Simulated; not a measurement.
# PbS: stiffness from a series of strains

```
CELL_PARAMETERS angstrom
0.00000 2.96500 2.96500
2.96500 0.00000 2.96500
2.96500 2.96500 0.00000
ATOMIC_POSITIONS crystal
Pb 0.00000 0.00000 0.00000
S 0.50000 0.50000 0.50000
```

Atoms are numbered in the order listed.

The geometry is COD entry 9000001, unchecked; take it as a test cell.

No spin–orbit coupling, which matters for the heavy atoms here.

Computed with DFT, LDA, all-electron LAPW, scalar-relativistic.

Sampling and basis: a Γ-centred 8×8×8 k mesh, Fermi–Dirac smearing of 0.01 eV, basis error target 0.5 meV/atom, no spin polarisation.

The strain is applied along the Cartesian axes of the cell as listed (the other components stay zero). Fractional coordinates are held (clamped ions).

σ is the change of stress from the unstrained cell, whose pressure is -2.53 GPa (positive in compression); in σ tension is positive, so slopes are stress–strain coefficients at that pressure.

Only quantities that a quadratic follows smoothly over the whole series are listed; rougher ones are left out.

```tsv
εzz	σzz (GPa)	σxx (GPa)
-0.0300	-4.90	-0.43
-0.0100	-1.43	-0.14
0.0000	0.00	0.00
0.0100	1.25	0.14
0.0200	2.33	0.28
0.0300	3.26	0.41
```

**Question.** Fit the series and read off the stiffness at zero strain.

**Answer.** Least-squares fits y = p0 + p1 x + p2 x² to the rows give σzz (GPa): p1 = 136, p2 = -910; σxx (GPa): p1 = 14, p2 = -12. So C11 = 136 GPa and C12 = 14 GPa, which gives B = (C11 + 2 C12)/3 = 55 GPa.

**Question.** One run, at εzz = -0.0200, is withheld. Predict its row.

**Answer.** The fits give -3.08, -0.28; the run gave -3.05, -0.29.

Cost: 7 timed runs behind this (inputs of 2 atoms) needed 9.5 to 18 s of wall time each (median 14 s), on one thread of Arm Neoverse V2 or Intel Xeon 6975P-C (Granite Rapids). Launch command: `dft run input.yaml --threads 1 --pin off --max-ram 3072MiB --backend cpu --events-out ev --progress --plain --runs-dir out`. The hosts were shared, and the program was a development build.
